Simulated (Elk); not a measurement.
**Core levels of PrFe2**

```
CELL_PARAMETERS angstrom
0.00000 3.74134 3.74134
3.74134 0.00000 3.74134
3.74134 3.74134 0.00000
ATOMIC_POSITIONS crystal
Pr 0.50000 0.50000 0.50000
Pr 0.75000 0.75000 0.75000
Fe 0.12500 0.12500 0.12500
Fe 0.62500 0.12500 0.12500
Fe 0.12500 0.62500 0.12500
Fe 0.12500 0.12500 0.62500
```

Atoms are numbered in the order listed.

The conventional cell has a = 7.483 Å, b = 7.483 Å, c = 7.483 Å, α = 90.00°, β = 90.00°, γ = 90.00°. Pr (atom 1) has 12 Fe at 3.10 Å and 4 Pr at 3.24 Å as nearest neighbours. Fe (atom 3) is surrounded by 6 Fe at 2.65 Å.

Structure from Materials Project entry mp-2373 (possibly hypothetical), not relaxed further.

Where the f shell is localised, expect the real compound to differ from this run without U.

Runs of this kind can end on a higher state of the open shell or of the magnetic order, so this needn't be the ground state of the method.

All numbers below come from Elk 11.2.3 with local patches, DFT, PBE, all-electron APW+lo, Dirac cores, scalar-relativistic bands.

The runs use a Γ-centred 6×6×6 k mesh, Fermi–Dirac smearing of 0.0544 eV, R·Kmax = 7.5 on the mean sphere radius, lmax = 10, spin-polarised from start moments Pr1 down, Pr2 down, Fe3 up, Fe4 up, Fe5 up, Fe6 up, ending with a cell moment of 3.59 μB; no run of a second program bears this one out, and levels, gaps and moments can depend on Elk's basis and start.

Levels are Kohn–Sham eigenvalues in eV below the Fermi level. Cores are solved by the Dirac equation on point nuclei, without Breit or QED terms; the bands are scalar-relativistic. These are initial-state values: measured binding energies are usually larger (except deep s levels of the heaviest atoms), while splittings and shifts carry over better.

Pr1 (sphere radius 2.68 bohr, 56.73 e inside): 1s 41778.9, 2s 6717.7, 2p1/2 6348.4, 2p3/2 5866.2, 3s 1449.62, 3p1/2 1292.66, 3p3/2 1197.14, 3d3/2 923.41, 3d5/2 902.83, 4s 287.73, 4p1/2 228.93, 4p3/2 208.24, 4d3/2 111.64, 4d5/2 107.99
Fe3 (sphere radius 2.30 bohr, 24.74 e inside): 1s 6990.6, 2s 812.45, 2p1/2 699.56, 2p3/2 687.08

Q: What are the spin–orbit splittings of the core shells of Pr1?

A: 2p 482.2 eV, 3p 95.5 eV, 3d 20.6 eV, 4p 20.7 eV, 4d 3.7 eV.

The Elk run behind this (6 atoms in its input) took 13 min (wall time) on 2 threads (processor not recorded).
